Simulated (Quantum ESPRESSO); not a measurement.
The system is CaF2 (Fluorite).

```xyz
3
Lattice="0.0000 2.7310 2.7310 2.7310 0.0000 2.7310 2.7310 2.7310 0.0000" Properties=species:S:1:pos:R:3 pbc="T T T"
Ca    0.0000    0.0000    0.0000
F     4.0965    4.0965    4.0965
F     1.3655    1.3655    1.3655
```

| Quantity | Value |
| --- | --- |
| Program | Quantum ESPRESSO 7.5 |
| Task | single point |
| Functional | PBE |
| Potentials or basis | SSSP 1.3 efficiency PBE |
| Cutoff | 748 eV |
| Density cutoff | 5987 eV |
| k mesh | 8 × 8 × 8 |
| Occupations | fermi-dirac, width 0.05 eV |
| Spin | no spin polarisation |

On this cell: pressure 2.1 GPa; largest force zero by symmetry; band gap on the k mesh 7.29 eV, indirect (least direct gap 7.55 eV).

The same run follows on a disturbed copy (atoms moved at random, drawn with an rms of 0.05 Å):

```
Ca F
1.0
     0.00000    2.73100    2.73100
     2.73100    0.00000    2.73100
     2.73100    2.73100    0.00000
Ca F
1 2
Cartesian
  -0.0491 0.0212 0.0300
  4.1303 4.0994 4.0892
  1.3152 1.3500 1.3442
```

**Question.** What changes?

**Answer.** The energy moves by +7.9 meV/atom; pressure 2.4 GPa; largest force 0.403 eV/Å; band gap on the k mesh 7.26 eV, indirect (least direct gap 7.52 eV).

Forces in eV/Å, atoms in the order of the input:
```
Ca   0.168 -0.153 -0.211
F   -0.398  0.026  0.064
F    0.230  0.127  0.148
```

Stress tensor (GPa, compression positive):
```
2.56 0.05 0.04
0.05 2.40 0.94
0.04 0.94 2.37
```

A k mesh can miss the band edges.

Run times: of two timed runs behind this (PBE single point; inputs of 3 atoms), the shorter took 16 s of wall time and the longer 2 min, on one thread of Arm Neoverse V2. Launch command: `OMP_NUM_THREADS=1 pw.x -in pw.in > pw.out`. The hosts were shared with other jobs.
